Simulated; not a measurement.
**How long does this run take?**

```yaml
crystal:
  lattice:
    - [5.7253114487, 0.0, 0.0]
    - [-2.8626557243, 4.9582651591, 0.0]
    - [0.0, 0.0, 7.074139]
  atoms:
    - { symbol: Sr, position: [0.0, 0.0, 0.0] }
    - { symbol: Sr, position: [0.6666666667, 0.3333333333, 0.337805] }
    - { symbol: Sr, position: [0.3333333333, 0.6666666667, 0.662195] }
    - { symbol: Ta, position: [0.6666666667, 0.3333333333, 0.823499] }
    - { symbol: Ta, position: [0.3333333333, 0.6666666667, 0.176501] }
    - { symbol: Zn, position: [0.0, 0.0, 0.5] }
    - { symbol: O, position: [0.5, 0.0, 0.0] }
    - { symbol: O, position: [0.5, 0.5, 0.0] }
    - { symbol: O, position: [0.0, 0.5, 0.0] }
    - { symbol: O, position: [0.830356, 0.660712, 0.676779] }
    - { symbol: O, position: [0.830356, 0.169644, 0.676779] }
    - { symbol: O, position: [0.339288, 0.169644, 0.676779] }
    - { symbol: O, position: [0.169644, 0.339288, 0.323221] }
    - { symbol: O, position: [0.169644, 0.830356, 0.323221] }
    - { symbol: O, position: [0.660712, 0.830356, 0.323221] }
kpoints:
  mp_grid: { grid: [5, 5, 3] }
scf:
  occupations: { method: fermi_dirac, width: 0.02 }
hamiltonian:
  xc: pbe
  pseudopotentials: { kind: paw }
output:
  forces: true
  stress: true
  populations: true
  efg:
    quadrupole_moments_barn: { Sr: 0.305, Ta: 3.17, Zn: 0.122, O: -0.02558 }
    contact_densities: true
```

```sh
dft run input.yaml --threads 1 --pin off --max-ram 2560MiB --backend cpu --events-out ev --progress --plain --runs-dir out
```

It runs on 1 thread of Arm Neoverse V1 (aarch64; 8 cores open to the job, memory cap 2.5 GiB, no GPU), a shared host with a load of 0.4 a core.

Question: How much time and memory should be set aside?

Answer: About 22 s of wall time (22 s of CPU time) and 0.61 GiB. The run holds 122 valence electrons in 76 bands, about 3959 plane waves a k-point and 12 irreducible k-points, and took 7 SCF iterations. Times on a shared host vary by tens of per cent.
